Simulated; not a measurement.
## BePd under compression and expansion

```cif
data_structure
_symmetry_space_group_name_H-M 'Pm-3m'
_symmetry_Int_Tables_number 221
_cell_length_a 2.8116
_cell_length_b 2.8116
_cell_length_c 2.8116
_cell_angle_alpha 90.000
_cell_angle_beta 90.000
_cell_angle_gamma 90.000
_cell_volume 22.23
loop_
_atom_site_label
_atom_site_type_symbol
_atom_site_symmetry_multiplicity
_atom_site_Wyckoff_symbol
_atom_site_fract_x
_atom_site_fract_y
_atom_site_fract_z
_atom_site_occupancy
Be1 Be 1 a 0.00000 0.00000 0.00000 1
Pd1 Pd 1 b 0.50000 0.50000 0.50000 1
```

The runs use the primitive cell with vectors (2.812, 0.000, 0.000), (0.000, 2.812, 0.000), (0.000, 0.000, 2.812) Å, to which the k mesh refers.

Symmetry: Pm-3m, No. 221, cubic system. The conventional cell has a = 2.812 Å, b = 2.812 Å, c = 2.812 Å, α = 90.00°, β = 90.00°, γ = 90.00°. Around Be (site symmetry m-3m) lie 8 Pd at 2.43 Å. Pd (site symmetry m-3m) has 8 Be at 2.43 Å as nearest neighbours.

The cell is the one relaxed in the Materials Project (mp-11274), not relaxed further here; entries there can be hypothetical.

Spin polarisation is left out, and whether a magnetic state lies lower isn't shown here.

Levels of theory: DFT, r2SCAN, all-electron LAPW, scalar-relativistic; DFT, r2SCAN, PAW with the program's default frozen-core files, scalar-relativistic.

For LAPW: a Γ-centred 13×13×13 k mesh, Fermi–Dirac smearing of 0.03 eV, basis error target 0.5 meV/atom, no spin polarisation. PAW takes a cutoff of 500 eV at this cell (files made with PBE, cores remade for this functional). The runs share mesh, smearing and spin set-up. Plane-wave (PAW) pressures include the program's estimate of the Pulay term.

The cell above is scaled evenly, with fractional coordinates and shape held.

```
V/V(cell)  V (Å³/atom)  P, LAPW (GPa)  P, PAW (GPa)  free energy over the lowest listed, PAW (meV/atom)
   0.9600       10.669           8.54          8.48                                                11.6
   0.9800       10.891              ?             ?                                                   ?
   1.0000       11.113           0.24          0.18                                                 0.0
   1.0200       11.336          -3.28         -3.34                                                 2.2
   1.0400       11.558          -6.44         -6.49                                                 9.1
```

Q: Fill in the row V/V(cell) = 0.9800.

A: P, LAPW (GPa) = 4.16, P, PAW (GPa) = 4.10, free energy over the lowest listed, PAW (meV/atom) = 2.9.

Q: What do Birch–Murnaghan fits to the pressures give?

A: LAPW: V0 = 11.13 Å³/atom, B0 = 185 GPa, B0′ = 4.4; PAW: V0 = 11.12 Å³/atom, B0 = 185 GPa, B0′ = 4.4.

PAW's V0 lies -0.03 % from the all-electron value and its B0 0.1 %. Symmetry fixes shape and coordinates here, so this is the relaxed modulus.

Run times: 10 timed runs behind this (inputs of 2 atoms) took 6.7 to 34 s of wall time each (median 22 s), on one thread (processor not recorded). Launch command: `dft run input.yaml --threads 1 --pin off --max-ram 2048MiB --backend cpu --events-out ev --progress --plain --runs-dir out`. The program was a development build.
